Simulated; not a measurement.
Structures of FeSb: which is lowest?

Plane-wave DFT with scalar-relativistic PAW potentials, cutoff 420 eV, Γ-centred meshes chosen by cell and gap, Gaussian smearing with energies taken to zero width. Every cell was relaxed (cell and atoms) in a run of its own, within the symmetry of its start. Functional: PBEsol.

Relaxed structures (starts from databases or built by putting these elements on another compound's sites):
A. Fm-3m, 2 atoms in the computed cell, a = 5.259 Å; sites (symmetry × multiplicity) Fe m-3m × 4, Sb m-3m × 4; start: built
B. P6_3/mmc, 4 atoms in the computed cell, a = 3.950 Å, c = 4.943 Å; sites (symmetry × multiplicity) Fe -3m. × 2, Sb -6m2 × 2; start: database

Problem. Rank them by energy. Could pressure change the order?

Solution.
| structure | group | E − E(lowest) (meV/atom) | V (Å³/atom) | gap on mesh (eV) |
| --- | --- | --- | --- | --- |
| B | P6_3/mmc | 0.0 | 16.70 | 0.00 |
| A | Fm-3m | 472 | 18.18 | 0.00 |

B is lowest, 472 meV/atom under A. The lowest is also the densest of these, so pressure wouldn't bring one of the others in at first order. Other structures may lie lower than all of these, and vibrations aren't counted.

Spin-orbit coupling is left out, which matters for the bands of heavy elements. Only parallel moments were tried here. Magnetic cells started from one order each; another order can shift an energy by tens of meV per atom.

Of two timed runs behind this (PBEsol cell relaxation; inputs of 2 to 4 atoms), the shorter needed 46 s of wall time and the longer 5.2 min, on one thread of Intel Xeon at 2.5 GHz (Skylake/Cascade Lake), where recorded. Launch command of the longer: `dft run input.yaml --threads 1 --pin off --max-ram 2560MiB --backend cpu --events-out ev --progress --plain --runs-dir out`. Some hosts were shared with other jobs. The program was a development build.
